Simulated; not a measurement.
The system is TiAs.

```
As Ti
1.0
     3.68019    0.00000    0.00000
    -1.84009    3.18714    0.00000
     0.00000    0.00000    6.02367
As Ti
2 2
Direct
  0.33333 0.66667 0.25000
  0.66667 0.33333 0.75000
  0.00000 0.00000 0.00000
  0.00000 0.00000 0.50000
```

The cell is a database's computed one.

Program: an electronic-structure code. Alike in all runs: task band structure; potentials or basis built-in PAW; cell as given; smearing fermi-dirac 0.05 eV.

Problem. Order these runs on this cell by their pressure, lowest first.
A. level LDA; spin SOC, no magnetisation; k mesh 6 × 6 × 4; cutoff (eV) 420
B. level PBEsol; spin off; k mesh 8 × 8 × 5; cutoff (eV) 420
C. level r2SCAN; spin off; k mesh 8 × 8 × 5; cutoff (eV) 500

Solution. A (-6.8 GPa), B (-3.5 GPa), C (-0.1 GPa).

Caveats: the PAW data sets come from PBE, with cores solved anew for the run's functional, which leaves a small shift of forces and pressure.

Runs at the PBE level aren't shown here.

Wall time of the runs with 4 atoms in the input: PBEsol band structure, 7.3 s; r2SCAN band structure, 14 s; LDA band structure with spin-orbit coupling, 84 s. They ran on one thread of Intel Xeon at 2.3 GHz. This isn't a like-for-like benchmark. The hosts were shared with other jobs. The program was a development build.
